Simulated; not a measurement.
The guess for In₂O₃ was made by a generator: random cell by space group and Wyckoff sites (Pmm2, No. 25). The dimensions are guesses.

```cif
data_structure
_symmetry_space_group_name_H-M 'Pmm2'
_symmetry_Int_Tables_number 25
_cell_length_a 3.9102
_cell_length_b 4.0752
_cell_length_c 4.9894
_cell_angle_alpha 90.000
_cell_angle_beta 90.000
_cell_angle_gamma 90.000
_cell_volume 79.51
loop_
_atom_site_label
_atom_site_type_symbol
_atom_site_symmetry_multiplicity
_atom_site_Wyckoff_symbol
_atom_site_fract_x
_atom_site_fract_y
_atom_site_fract_z
_atom_site_occupancy
In1 In 1 d 0.50000 0.50000 0.74673 1
In2 In 1 c 0.50000 0.00000 0.55130 1
O1 O 2 h 0.50000 0.13822 0.11394 1
O2 O 1 a 0.00000 0.00000 0.27057 1
```

Computed with an electronic-structure code, DFT PBE, scalar-relativistic, plane waves, PAW. Cutoff 420 eV, Gaussian smearing, Γ-centred meshes. Cell and atoms relax first on a coarse mesh and then on a finer one. In between, the cell is made exact in the group found at 0.06 Å. In metals the finer mesh still leaves noise of several meV/atom or more. The steps can't lower the symmetry of their start. No spin polarisation in the relaxation; trial moments died out in a coarse test.

A guess keeps its type if space group and coordination stay and the shape of the cell changes little (axis ratios within about 15 %, angles within 6°); the volume may change.

Question: Will the relaxed cell still be of the starting type?

Answer: It doesn't keep its type. The symmetry stays Pmm2 (No. 25). The volume per atom grows by 23.4 %, from 15.9 to 19.6 Å³. The shortest distance goes from 1.13 Å (O–O) to 1.53 Å (O–O). Counting neighbours within 15 % of an atom's shortest distance, the start has In 4/6, O 1/6 and the end In 2/4, O 1/2. In detail, at the end In on its first site is surrounded by 2 O at 2.23 Å; around In on its second site lie 4 O at 2.04–2.16 Å; around O on a site of symmetry m lie 1 O at 1.53 Å and 2 In at 2.16–2.23 Å; 1 more site not described.

```
In O
1.0
     3.66136    0.00000    0.00000
     0.00000    4.29741    0.00000
     0.00000    0.00000    6.23669
In O
2 3
Direct
  0.50000 0.50000 0.77726
  0.50000 0.00000 0.38087
  0.50000 0.17753 0.05641
  0.50000 0.82247 0.05641
  0.00000 0.00000 0.52552
```

Energies over the elements count from the elements' standard structures at the same level (O₂ as a molecule), with no fitted energy shifts.

Question: At what energy does it end?

Answer: −0.49 eV/atom.

The last run used a 10×10×6 mesh (in the run's order of axes) for its 5-atom cell and Gaussian smearing of 0.10 eV. Symmetry constrained the relaxation, so the result can be a saddle point. Another cell of In2O3 relaxed alike, in R-3c (a cell as deposited in COD), lies 1.03 eV/atom lower, so this cell isn't the stable form at this level.

In counts of neighbours, a slash parts the counts of unlike sites.

Wall time of the runs, where recorded: PBE single point (3 runs, 5 atoms), 2.8 to 17 s each; PBE cell relaxation (4 runs, 5 to 10 atoms), 17 s to 1.8 min each. They ran on one thread of Intel Xeon 6975P-C (Granite Rapids). Launch command: `dft run input.yaml --threads 1 --pin off --max-ram 2560MiB --backend cpu --events-out ev --progress --plain --runs-dir out`. The times give a sense of scale, and aren't a controlled comparison. The hosts were shared with other jobs. The program was a development build.
